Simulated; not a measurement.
# ZnCr2Se4, one structure, two calculations

Cell: a Materials Project structure (computed, not necessarily an observed phase), ions relaxed with PBE at fixed cell.

```cif
data_ZnCr2Se4
_symmetry_space_group_name_H-M 'Fd-3m:1'
_symmetry_Int_Tables_number 227
_cell_length_a 10.5417
_cell_length_b 10.5417
_cell_length_c 10.5417
_cell_angle_alpha 90.000
_cell_angle_beta 90.000
_cell_angle_gamma 90.000
loop_
_atom_site_label
_atom_site_type_symbol
_atom_site_symmetry_multiplicity
_atom_site_Wyckoff_symbol
_atom_site_fract_x
_atom_site_fract_y
_atom_site_fract_z
Zn Zn 8 a 0.5000 0.5000 0.0000
Cr Cr 16 d 0.1250 0.1250 0.6250
Se Se 32 e 0.6354 0.3646 0.1354
```

One atom of each set is listed; the run and its k-mesh use a cell of 14 atoms with edges of 7.45, 7.45, 7.45 Å.

First run. The numbers come from a DFT calculation (PBE, plane waves and PAW, scalar-relativistic, collinear spin, 420 eV cutoff, Γ-centred 8×8×8 k-points, Fermi–Dirac smearing 0.05 eV). Start moments as typed (μB): 3 on each Cr, none on the rest.

```
site  V_zz (10²¹ V/m²)     η  m (μB)
  Cr             -1.11  0.00    2.81
  Se              7.75  0.00   -0.07
```

Second run. The same atoms and settings, except that the functional is r2SCAN and the cutoff is 500 eV.

Problem. What does the second run give?

Solution. 

| site | V_zz | η | change of V_zz | m (μB) |
| --- | --- | --- | --- | --- |
| Cr | -0.94 | 0.00 | +0.17 | 2.91 |
| Se | 7.37 | 0.00 | -0.38 | -0.08 |

The largest change of V_zz is on Se, from 7.75 to 7.37. In per cent, |V_zz| changes by -5 on Se (all sites that start above 2). Sites without a gradient aren't listed. The absolute magnetisation of the cell goes from 13.6 to 14.1 μB. The first run finds no gap above 0.1 eV, the second does.

All moments are parallel here, as the start or the cell imposes; many such compounds order antiparallel, where fields and spin densities carried over to other atoms largely cancel. The magnetic order is the one that the run reached from its start moments, not necessarily the measured one.
For the first run: The run finds no gap above 0.1 eV (a metal, or nearly one), so the gradients can move by 10 % or more with the k-mesh. Semilocal functionals can leave a metal where correlation in the d or f shell opens a gap in the real compound, and that would change the values at and beside Cr.
For the second run: The program didn't check the stability of this electronic state in full, so a lower one may lie near.

Of two timed runs behind this (inputs of 14 atoms), the shorter needed 54 s of wall time and the longer 62 s, on 4 threads of AMD EPYC 9R45 (Zen 5). Launch command: `dft run input.yaml --threads 4 --pin off --max-ram 10240MiB --backend cpu --events-out ev --progress --plain --runs-dir out`. The hosts were shared, so the times are rough. The program was a development build.
